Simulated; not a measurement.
YSi₂Ir₂ from LDA upwards

The starting cell, a database entry at a slightly rescaled volume:

```xyz
10
Lattice="4.0643 0.0000 0.0000 0.0000 4.0643 0.0000 0.0000 0.0000 9.7017" Properties=species:S:1:pos:R:3 pbc="T T T"
Ir    3.0483    1.0161    0.0000
Ir    1.0161    3.0483    0.0000
Ir    1.0161    1.0161    6.0733
Ir    3.0483    3.0483    3.6284
Y     1.0161    1.0161    2.4448
Y     3.0483    3.0483    7.2569
Si    3.0483    1.0161    4.8509
Si    1.0161    3.0483    4.8509
Si    1.0161    1.0161    8.4114
Si    3.0483    3.0483    1.2903
```

Atoms and cell were relaxed at zero pressure with plane-wave PAW DFT (one set of PAW datasets, made under PBE, for all functionals; 420 eV, r2SCAN 500 eV; 6×6×4 Γ-centred mesh, fermi-dirac occupations of width 0.020 eV; no spin polarisation, no spin-orbit coupling, no dispersion correction), keeping the symmetry (P4/nmm, No. 129).

Question: What cells do LDA, PBEsol, PBE, r2SCAN give?

Answer: The relaxed conventional cells:

```csv
functional,a (Å),c (Å),volume (Å³/atom)
LDA,4.068,9.700,16.05
PBEsol,4.091,9.767,16.35
PBE,4.133,9.847,16.82
r2SCAN,4.111,9.803,16.57
```

LDA gives the smallest volume and PBE the largest, 4.8 % more, the usual order, since LDA overbinds and PBE's gradient terms loosen the lattice. PBEsol lies 1.9 % and r2SCAN 3.2 % over LDA.

Caveats: each relaxation keeps the start's symmetry, so a distorted cell may lie lower; computed cells are at 0 K with fixed nuclei.

Cost: 5 timed runs behind this (inputs of 10 atoms) took 35 to 71 s of wall time each (median 38 s), on 4 threads of Intel Xeon Platinum 8259CL (Skylake/Cascade Lake). Launch command: `dft run input.yaml --threads 4 --pin off --max-ram 10240MiB --backend cpu --events-out ev --progress --plain --runs-dir out`. The hosts were shared, and the program was a development build.
